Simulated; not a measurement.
Single points with r2SCAN, PAW, spin-restricted, at the geometries given.

Question: Rank them by pressure, from most stretched to most compressed.
A.
ThOs2 (500 eV, 6×6×6 mesh on the cell that ran, as a rule the primitive one, gaussian 0.0222 eV)
```
Os Th
1.0
     0.00000    3.89727    3.89727
     3.89727    0.00000    3.89727
     3.89727    3.89727    0.00000
Os Th
4 2
Direct
  0.62500 0.62500 0.62500
  0.12500 0.62500 0.62500
  0.62500 0.62500 0.12500
  0.62500 0.12500 0.62500
  0.00000 0.00000 0.00000
  0.25000 0.25000 0.25000
```
B.
PaBr3O (500 eV, 7×7×3 mesh on the cell that ran, as a rule the primitive one, fermi-dirac 0.1 eV)
Space group C2/m (No. 12). a = 17.049 Å, b = 3.903 Å, c = 9.410 Å, α = 90.00°, β = 113.67°, γ = 90.00°
```
atom  site  symmetry       x       y       z
   O    4i         m  0.2310  0.5000  0.4210
  Pa    4i         m  0.1960  0.0000  0.3151
  Br    4i         m  0.3300  0.0000  0.2495
  Br    4i         m  0.1169  0.5000  0.0659
  Br    4i         m  0.0479  0.0000  0.3503
```
C.
Y (500 eV, 12×12×6 mesh on the cell that ran, as a rule the primitive one, fermi-dirac 0.0437 eV)
```
Y
1.0
     1.62190    2.80922    0.00000
    -1.62190    2.80922    0.00000
     0.00000    0.00000    6.02152
Y
2
Direct
  0.33333 0.33333 0.25000
  0.66667 0.66667 0.75000
```

Answer: A (-8.1 GPa), B (3.0 GPa), C (10.4 GPa).

Origins: PaBr3O, a database entry at a rescaled volume; ThOs2, a database entry at a rescaled volume; Y, a known structure type with other elements, at an estimated volume. Caveats for one or more cells: many states at the Fermi level without spin polarisation, so a magnetic state may lie lower.

Cost: 3 timed runs behind this (inputs of 2 to 10 atoms) needed 15 s to 3.6 min of wall time each, on one thread of Intel Xeon 6975P-C (Granite Rapids), where recorded. Some hosts were shared with other jobs. The program was a development build.
